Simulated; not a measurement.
## Two states of KCrO2

```xyz
8
Lattice="1.5275 0.8819 5.9850 -3.0549 1.7638 11.9701 0.0000 -1.7638 5.9850" Properties=species:S:1:pos:R:3 pbc="T T T"
K     0.0000    0.0000    0.0000
K    -1.5275    0.8819    5.9850
O     0.0000    0.0000    4.0237
O    -1.5275    0.8819   10.0088
O     0.0000    0.0000   13.9314
O    -1.5275    0.8819   19.9164
Cr    0.0000    0.0000    8.9775
Cr   -1.5275    0.8819   14.9626
```

Single point with r2SCAN, with U_eff = 2.8 eV on Cr d (all-electron-ortho-atomic projectors). Cutoff 500 eV, PAW datasets, 7×4×7 Γ-centred k mesh, fermi-dirac filling (width 0.1 eV).

State A: Cr7 up, Cr8 down (collinear spin). State B: Cr7 up, Cr8 up (collinear spin).

Problem. Which state is lower, and how do they differ?

Solution. State B is lower by 1.6 meV an atom at zero smearing.

```csv
state,free energy (meV/atom),largest moment in a small sphere (μB),net moment (μB/cell),gap on mesh (eV),pressure (GPa),largest force (eV/Å)
A,1.6,2.52,0.00,3.90,-0.1,0.07
B,0.0,2.55,6.00,3.61,0.1,0.14
```

Origin: a database entry at a rescaled volume. Caveats: an odd or shifted mesh can miss the band edges, so this level's true gap may be smaller.

Of two timed runs behind this (inputs of 8 atoms), the shorter needed 3.7 min of wall time and the longer 8.2 min, on one thread (processor not recorded). The program was a development build.
